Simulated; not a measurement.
# ZrN: energy over volume and magnetic moment

Aim: map the energy of ZrN (Fm-3m, No. 225; 2 atoms in the cell) over two coordinates, and find its wells, ridges and stiffness.

Computed with an electronic-structure code (DFT LDA, scalar-relativistic, plane waves, PAW, unless a step's input says otherwise).

30 further runs of the same task are left out: 30 set aside as unsound or not needed. Runs told in other sessions of the task aren't counted.

## (1) Starting point

Symmetry: Fm-3m, No. 225, cubic system. Conventional cell: a = 4.525 Å, b = 4.525 Å, c = 4.525 Å, α = 90.00°, β = 90.00°, γ = 90.00°. Around Zr (site symmetry m-3m) lie 6 N at 2.26 Å. N (site symmetry m-3m) has 6 Zr at 2.26 Å in its first shell of neighbours.

Structure file:

```
CELL_PARAMETERS angstrom
0.00000 2.26260 2.26260
2.26260 0.00000 2.26260
2.26260 2.26260 0.00000
ATOMIC_POSITIONS crystal
Zr 0.00000 0.00000 0.00000
N 0.50000 0.50000 0.50000
```

This cell was relaxed beforehand with the same method: volume 11.58 Å³/atom, gap on the mesh none (metal).

## (2) Setting up the map

The energy is mapped over volume and a fixed ferromagnetic moment.

The axes are (1) volume per atom: 7 values from 10.19 to 12.97 Å³; (2) total spin moment of the cell, held fixed: 9 values from 0.000 to 1.000 μB.

Nothing else is relaxed (shape and fractional coordinates fixed). Points are written as (first, second).

Of the runs on the grid, 8 are shown in the steps below; the others differ only in the two coordinates.

## (3) Point (10.19 Å³, 0.750 μB)

Input file input.yaml:

```yaml
crystal:
  lattice:
    - [0.0, 2.1682066632, 2.1682066632]
    - [2.1682066632, 0.0, 2.1682066632]
    - [2.1682066632, 2.1682066632, 0.0]
  atoms:
    - { symbol: Zr, position: [0.0, 0.0, 0.0], spin: 0.75 }
    - { symbol: "N", position: [0.5, 0.5, 0.5] }
basis:
  ecutwfc: 520.0
kpoints:
  mp_grid: { grid: [18, 18, 18] }
hamiltonian:
  xc: lda
  pseudopotentials: { kind: paw, paw: { folder: soft_1 } }
scf:
  occupations: { method: gaussian, width: 0.15 }
  lower_state_search: "off"
output:
  forces: true
  stress: true
  eigenvalues: true
  populations: true
magnetization:
  spin_polarized: true
  initial_magnetization: 0.75
  spin_locking: { lock_magnetization: hard }
```

The run is started by

```sh
$ dft run input.yaml --threads 2 --pin off --max-ram 4096MiB --backend cpu --events-out ev --progress --plain --runs-dir out
```

Standard output, cut to the lines that bear on the results:

```text
Warning: <dir> the record states the generating functional pbe (its physics header spells it `PBE`), which answers neither for hamiltonian.xc's functional nor for the lda family's — results may be inconsistent (PPs are generated against a specific XC)
[...]
Warning: output.stress: scf.convergence.dr2_threshold = 1e-7 eV (the SCF's general default) is looser than the 2e-10 eV advised for a printed stress (1e-10 eV for each atom of the cell: 2). What an SCF threshold leaves in a stress goes as its square root, and in the free energy as the [...]
Warning: RAYON_NUM_THREADS=2 ignored (pool sized by the plan → 2); use --threads N
[...]
Pseudopotentials: kind: paw
Pseudopotential: Zr, paw, valence charge 12, recommended cutoff 420 eV (normal), <dir>
Pseudopotential: N, paw, valence charge 5, recommended cutoff 420 eV (normal), <dir>
Functional definition: SPW92
[...]
Crystal: 2 atoms, lattice volume = 20.386 Å³
Basis set: ecut = 520 eV, 537 PW (Γ)
Bands: 13, of which v1, the nominal top of the filled ones, is band 9 counted from 1 (8 counted from 0)
Symmetry: 48 space group operations
Space group: Fm-3m (ITA 225), of the structure as read, at distance tolerance 2.7e-5 Å
Magnetic group: BNS 225.116 (UNI 1618), of the structure as read, at distance tolerance 2.7e-5 Å
k-points: 195 of 5832
[...]
Starting moments: Σ|m| = 0.75 μB on 1 of 2 sites
[...]
SCF iter   1: F=—  HF=-4454.685298 eV  |F-HF|=—  |Δ(HF+E_count)|=         —  Δρ=3.95e-2 (↑3.95e-2 ↓3.61e-2)  dr2=8.67e-1  dr2_m=9.68e-2  M=0.750 μB ∫|m|=0.750 μB  β_m=0.30  ethr=3.10e-3  ⟨swp⟩=5.0  Hψ=25003  notcnv=0
[...]
SCF iter   8: F=-4454.532754 eV  HF=-4454.532754 eV  |F-HF|=4.27e-11  |Δ(HF+E_count)|=   5.66e-9  Δρ=9.08e-7 (↑6.20e-7 ↓9.08e-7)  dr2=1.27e-10  dr2_m=6.03e-11  M=0.750 μB ∫|m|=0.750 μB  ethr=1.40e-10  ⟨swp⟩=2.0  Hψ=15609  notcnv=0
[...]
SCF converged after 8 iterations
Stability checked in part: among states of this total moment the steps that led to this state did not find it unstable. No probe was made; neither looks for a lower state of another moment (fixed_total_moment; see scf.lower_state_search)
Magnetization: 0.7500 μB (8.8750 up, 8.1250 down)
Absolute magnetization: 0.7501 μB (∫|ρ↑−ρ↓|, with the PAW one-centre terms)
Spin contamination: 0.0001 ħ² per cell (⟨S²⟩ above its minimum at these occupations)
Per-site moments (μB) at R_I (Å): [(0.22638562268674423, 0.8943852485699999), (0.15637580514208269, 0.8943852485699999)]
Free energy (F): -4454.532754 eV
[...]
E sigma→0 (E₀):  -4454.529805 eV
Entropy (-TS):   -0.005898 eV (-2.949 meV/atom)
Fermi energy:    20.349819 (↑ 21.678625, ↓ 19.021012) eV
[...]
--- Forces (eV/Å), atoms counted from 1 ---
  atom   1  Zr    -0.00000000     0.00000000     0.00000000
  atom   2  N      0.00000000    -0.00000000     0.00000000
[...]
--- Stress (GPa, compression-positive) ---
       51.731143       0.000000      -0.000000
        0.000000      51.731143       0.000000
       -0.000000       0.000000      51.731143
  P = ⅓ Tr σ = 51.7311 GPa (517.311 kbar)
--- Band table (eV; the first three rows and the last of 390) ---
  k-point 0 ↑: bands = ["-28.4304", "-5.8778", "-5.8778", "-5.8778", "3.7883", "17.6548", "17.6548", "17.6548", "19.9394", "19.9394", "19.9394", "22.4974", "22.4974"]
[...]
--- Löwdin populations: 2 sites ---
  site symbol       q [e]    m [muB]
     0     Zr     11.3354     0.5675
     1      N      5.6033     0.1622
  spilling = 0.003603 (of n_electrons = 17.000000)
```

Wall time 10 s (2 threads of Arm Neoverse N1, shared host); peak memory 0.37 GiB.

## (4) Grid point (12.97 Å³, 0.250 μB)

Input file input.yaml:

```yaml
crystal:
  lattice:
    - [0.0, 2.3497057124, 2.3497057124]
    - [2.3497057124, 0.0, 2.3497057124]
    - [2.3497057124, 2.3497057124, 0.0]
  atoms:
    - { symbol: Zr, position: [0.0, 0.0, 0.0], spin: 0.25 }
    - { symbol: "N", position: [0.5, 0.5, 0.5] }
basis:
  ecutwfc: 520.0
kpoints:
  mp_grid: { grid: [18, 18, 18] }
hamiltonian:
  xc: lda
  pseudopotentials: { kind: paw, paw: { folder: soft_1 } }
scf:
  occupations: { method: gaussian, width: 0.15 }
  lower_state_search: "off"
output:
  forces: true
  stress: true
  eigenvalues: true
  populations: true
magnetization:
  spin_polarized: true
  initial_magnetization: 0.25
  spin_locking: { lock_magnetization: hard }
```

The run is started by

```sh
$ dft run input.yaml --threads 2 --pin off --max-ram 4096MiB --backend cpu --events-out ev --progress --plain --runs-dir out
```

Standard output, cut to the lines that bear on the results:

```text
[...]
SCF converged after 9 iterations
Stability checked in part: among states of this total moment the steps that led to this state did not find it unstable. No probe was made; neither looks for a lower state of another moment (fixed_total_moment; see scf.lower_state_search)
Magnetization: 0.2500 μB (8.6250 up, 8.3750 down)
Absolute magnetization: 0.2500 μB (∫|ρ↑−ρ↓|, with the PAW one-centre terms)
Spin contamination: 0.0000 ħ² per cell (⟨S²⟩ above its minimum at these occupations)
Per-site moments (μB) at R_I (Å): [(0.09600159245676537, 0.969253606365), (0.0380161544046115, 0.969253606365)]
Free energy (F): -4455.091424 eV
[...]
E sigma→0 (E₀):  -4455.087800 eV
Entropy (-TS):   -0.007249 eV (-3.625 meV/atom)
Fermi energy:    15.957123 (↑ 16.239590, ↓ 15.674655) eV
[...]
--- Forces (eV/Å), atoms counted from 1 ---
  atom   1  Zr    -0.00000000     0.00000000    -0.00000000
  atom   2  N      0.00000000    -0.00000000    -0.00000000
[...]
--- Stress (GPa, compression-positive) ---
      -24.801660       0.000000      -0.000000
        0.000000     -24.801660       0.000000
       -0.000000       0.000000     -24.801660
  P = ⅓ Tr σ = -24.8017 GPa (-248.017 kbar)
--- Band table (eV; the first three rows and the last of 390) ---
  k-point 0 ↑: bands = ["-33.6659", "-11.4110", "-11.4110", "-11.4110", "0.2160", "13.4222", "13.4222", "13.4222", "15.5084", "15.5084", "15.5084", "17.3276", "17.3276"]
[...]
--- Löwdin populations: 2 sites ---
  site symbol       q [e]    m [muB]
     0     Zr     11.2019     0.2078
     1      N      5.7312     0.0373
  spilling = 0.003936 (of n_electrons = 17.000000)
```

Wall time 14 s (2 threads of Arm Neoverse N1, shared host); peak memory 0.4 GiB.

## (5) Point (12.05 Å³, 0.750 μB)

Input file input.yaml:

```yaml
crystal:
  lattice:
    - [0.0, 2.2923501359, 2.2923501359]
    - [2.2923501359, 0.0, 2.2923501359]
    - [2.2923501359, 2.2923501359, 0.0]
  atoms:
    - { symbol: Zr, position: [0.0, 0.0, 0.0], spin: 0.75 }
    - { symbol: "N", position: [0.5, 0.5, 0.5] }
basis:
  ecutwfc: 520.0
kpoints:
  mp_grid: { grid: [18, 18, 18] }
hamiltonian:
  xc: lda
  pseudopotentials: { kind: paw, paw: { folder: soft_1 } }
scf:
  occupations: { method: gaussian, width: 0.15 }
  lower_state_search: "off"
output:
  forces: true
  stress: true
  eigenvalues: true
  populations: true
magnetization:
  spin_polarized: true
  initial_magnetization: 0.75
  spin_locking: { lock_magnetization: hard }
```

The run is started by

```sh
$ dft run input.yaml --threads 2 --pin off --max-ram 4096MiB --backend cpu --events-out ev --progress --plain --runs-dir out
```

Standard output, cut to the lines that bear on the results:

```text
[...]
SCF converged after 8 iterations
Stability checked in part: among states of this total moment the steps that led to this state did not find it unstable. No probe was made; neither looks for a lower state of another moment (fixed_total_moment; see scf.lower_state_search)
Magnetization: 0.7500 μB (8.8750 up, 8.1250 down)
Absolute magnetization: 0.7501 μB (∫|ρ↑−ρ↓|, with the PAW one-centre terms)
Spin contamination: 0.0002 ħ² per cell (⟨S²⟩ above its minimum at these occupations)
Per-site moments (μB) at R_I (Å): [(0.2643950591618956, 0.94559443105875), (0.13034378900150953, 0.94559443105875)]
Free energy (F): -4454.959561 eV
[...]
E sigma→0 (E₀):  -4454.956220 eV
Entropy (-TS):   -0.006684 eV (-3.342 meV/atom)
Fermi energy:    17.050997 (↑ 18.144415, ↓ 15.957580) eV
[...]
--- Forces (eV/Å), atoms counted from 1 ---
  atom   1  Zr    -0.00000000     0.00000000     0.00000000
  atom   2  N      0.00000000    -0.00000000    -0.00000000
[...]
--- Stress (GPa, compression-positive) ---
       -6.749614       0.000000      -0.000000
        0.000000      -6.749614      -0.000000
       -0.000000       0.000000      -6.749614
  P = ⅓ Tr σ = -6.7496 GPa (-67.496 kbar)
--- Band table (eV; the first three rows and the last of 390) ---
  k-point 0 ↑: bands = ["-32.1470", "-9.8444", "-9.8444", "-9.8444", "1.1453", "14.5807", "14.5807", "14.5807", "16.7115", "16.7115", "16.7115", "18.7761", "18.7761"]
[...]
--- Löwdin populations: 2 sites ---
  site symbol       q [e]    m [muB]
     0     Zr     11.2393     0.6024
     1      N      5.6954     0.1312
  spilling = 0.003844 (of n_electrons = 17.000000)
```

Wall time 11 s (2 threads of Arm Neoverse N1, shared host); peak memory 0.39 GiB.

## (6) Grid point (10.19 Å³, 0.250 μB)

Input file input.yaml:

```yaml
crystal:
  lattice:
    - [0.0, 2.1682066632, 2.1682066632]
    - [2.1682066632, 0.0, 2.1682066632]
    - [2.1682066632, 2.1682066632, 0.0]
  atoms:
    - { symbol: Zr, position: [0.0, 0.0, 0.0], spin: 0.25 }
    - { symbol: "N", position: [0.5, 0.5, 0.5] }
basis:
  ecutwfc: 520.0
kpoints:
  mp_grid: { grid: [18, 18, 18] }
hamiltonian:
  xc: lda
  pseudopotentials: { kind: paw, paw: { folder: soft_1 } }
scf:
  occupations: { method: gaussian, width: 0.15 }
  lower_state_search: "off"
output:
  forces: true
  stress: true
  eigenvalues: true
  populations: true
magnetization:
  spin_polarized: true
  initial_magnetization: 0.25
  spin_locking: { lock_magnetization: hard }
```

The run is started by

```sh
$ dft run input.yaml --threads 2 --pin off --max-ram 4096MiB --backend cpu --events-out ev --progress --plain --runs-dir out
```

Standard output, cut to the lines that bear on the results:

```text
Warning: <dir> the record states the generating functional pbe (its physics header spells it `PBE`), which answers neither for hamiltonian.xc's functional nor for the lda family's — results may be inconsistent (PPs are generated against a specific XC)
[...]
Warning: output.stress: scf.convergence.dr2_threshold = 1e-7 eV (the SCF's general default) is looser than the 2e-10 eV advised for a printed stress (1e-10 eV for each atom of the cell: 2). What an SCF threshold leaves in a stress goes as its square root, and in the free energy as the [...]
Warning: RAYON_NUM_THREADS=2 ignored (pool sized by the plan → 2); use --threads N
[...]
[... 4 set-up lines as earlier in the session ...]
[...]
Crystal: 2 atoms, lattice volume = 20.386 Å³
Basis set: ecut = 520 eV, 537 PW (Γ)
Bands: 13, of which v1, the nominal top of the filled ones, is band 9 counted from 1 (8 counted from 0)
[... 1 set-up line as earlier in the session ...]
[...]
Magnetization: 0.2500 μB (8.6250 up, 8.3750 down)
Absolute magnetization: 0.2500 μB (∫|ρ↑−ρ↓|, with the PAW one-centre terms)
Spin contamination: 0.0000 ħ² per cell (⟨S²⟩ above its minimum at these occupations)
Per-site moments (μB) at R_I (Å): [(0.07760622023004575, 0.8943852485699999), (0.04867377280998946, 0.8943852485699999)]
Free energy (F): -4454.950695 eV
[...]
E sigma→0 (E₀):  -4454.948154 eV
Entropy (-TS):   -0.005082 eV (-2.541 meV/atom)
Fermi energy:    20.626413 (↑ 21.020832, ↓ 20.231995) eV
[...]
--- Forces (eV/Å), atoms counted from 1 ---
  atom   1  Zr    -0.00000000     0.00000000     0.00000000
  atom   2  N      0.00000000    -0.00000000     0.00000000
[...]
--- Stress (GPa, compression-positive) ---
       47.949834       0.000000       0.000000
        0.000000      47.949834      -0.000000
       -0.000000      -0.000000      47.949834
  P = ⅓ Tr σ = 47.9498 GPa (479.498 kbar)
--- Band table (eV; the first three rows and the last of 390) ---
  k-point 0 ↑: bands = ["-28.4004", "-5.8343", "-5.8343", "-5.8343", "3.8941", "17.7618", "17.7618", "17.7618", "20.0551", "20.0551", "20.0551", "22.5631", "22.5631"]
[...]
--- Löwdin populations: 2 sites ---
  site symbol       q [e]    m [muB]
     0     Zr     11.3326     0.1936
     1      N      5.6089     0.0497
  spilling = 0.003442 (of n_electrons = 17.000000)
```

It took 11 s on 2 threads of Arm Neoverse N1, shared host; peak memory 0.37 GiB.

(Continued in part 2 of 2.)
